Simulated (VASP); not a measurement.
ZrRu:

```xyz
2
Lattice="3.2530 0.0000 0.0000 0.0000 3.2530 0.0000 0.0000 0.0000 3.2530" Properties=species:S:1:pos:R:3 pbc="T T T"
Ru    0.0000    0.0000    0.0000
Zr    1.6265    1.6265    1.6265
```

| Property | Result |
| --- | --- |
| Program | VASP 6.6.1 |
| Task | single point |
| Functional | PBE |
| Potentials or basis | VASP PAW PBE potentials, release 64 (Ru_pv, Zr_sv) |
| Cutoff | 520 eV |
| k mesh | 8 × 8 × 8 |
| Occupations | fermi-dirac, width 0.05 eV |
| Spin | no spin polarisation |

On this cell: pressure 2.5 GPa; largest force zero by symmetry; band gap on the k mesh none (metal or under the smearing width).

The same run follows on a disturbed copy (atoms moved at random, drawn with an rms of 0.05 Å):

```
Ru Zr
1.0
     3.25300    0.00000    0.00000
     0.00000    3.25300    0.00000
     0.00000    0.00000    3.25300
Ru Zr
1 1
Direct
  0.99409 0.00654 0.98656
  0.49729 0.50643 0.50579
```

Task: What changes?

Result: The energy (extrapolated to zero smearing) moves by +6.7 meV/atom; pressure 2.8 GPa; largest force 0.419 eV/Å; band gap on the k mesh none (metal or under the smearing width).

Forces in eV/Å, atoms in the order of the input:
```
Ru   0.069 -0.002  0.413
Zr  -0.069  0.002 -0.413
```

Of two timed runs behind this (PBE single point; inputs of 2 atoms), the shorter took 28 s of wall time and the longer 2.6 min, on one MPI rank of AMD EPYC 7R13 (Zen 3). Launch command: `mpirun -np 1 vasp_std > vasp.out`. The hosts were shared, so the times are rough.
